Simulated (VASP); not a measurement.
MnSe:

```
Se Mn
1.0
    -0.04972    2.94306    2.88130
     2.91607   -0.06053    2.89211
     2.84604    2.88384    0.00950
Se Mn
1 1
Direct
  0.75000 0.75000 0.75000
  0.00000 0.00000 0.00000
```

The cell isn't the ideal one: cell strained at random at fixed volume.

- Program: VASP 6.6.1
- Task: relaxation of cell and atoms
- Functional: PBE
- Potentials or basis: VASP PAW PBE potentials, release 64 (Se_GW, Mn_GW)
- Cutoff: 630 eV
- k mesh: 8 × 8 × 8
- Occupations: gaussian, width 0.1 eV
- Spin: collinear spin, ferromagnetic start
- Starting moments: [0.0, 4.0] μB

At the start: pressure 2.6 GPa; volume 24.64 Å³/atom.

Question: Where does the relaxation end?

Answer: Over 8 steps the energy falls by 17.4 meV/atom and the volume is 26.04 Å³/atom (+5.7 %); space group F-43m (No. 216, to 0.05 Å); moment 4.98 μB per cell.

Step by step:
| step | energy change (eV) | largest force (eV/Å) | pressure (GPa) | volume (Å³) |
| --- | --- | --- | --- | --- |
| 1 | 0.0000 | 0.3028 | 2.61 | 49.28 |
| 2 | -0.0334 | 0.0652 | -0.08 | 52.19 |
| 3 | -0.0335 | 0.0510 | 0.07 | 52.03 |
| 4 | -0.0335 | 0.0549 | 0.00 | 52.09 |
| 5 | -0.0339 | 0.0417 | -0.05 | 52.15 |
| 6 | -0.0343 | 0.0154 | -0.22 | 52.34 |
| 7 | -0.0346 | 0.0121 | -0.10 | 52.24 |
| 8 | -0.0348 | 0.0083 | 0.04 | 52.09 |

Final structure:
```yaml
crystal:
  lattice:
    - [-0.00349, 2.97146, 2.95873]
    - [2.96514, -0.00352, 2.95823]
    - [2.96033, 2.96582, 0.00171]
  atoms:
    - { symbol: Se, position: [0.74986, 0.74972, 0.75020] }
    - { symbol: Mn, position: [0.00014, 0.00028, 0.99980] }
```

Caveat: a cell with one magnetic atom can't hold antiferromagnetic order, which such compounds often take.

The PBE cell relaxation behind this (2 atoms in its input) took 23 min on one MPI rank of Intel Xeon Platinum 8488C (Sapphire Rapids). The command was `mpirun -np 1 vasp_std > vasp.out`. The host was shared with other jobs, which can slow a run.
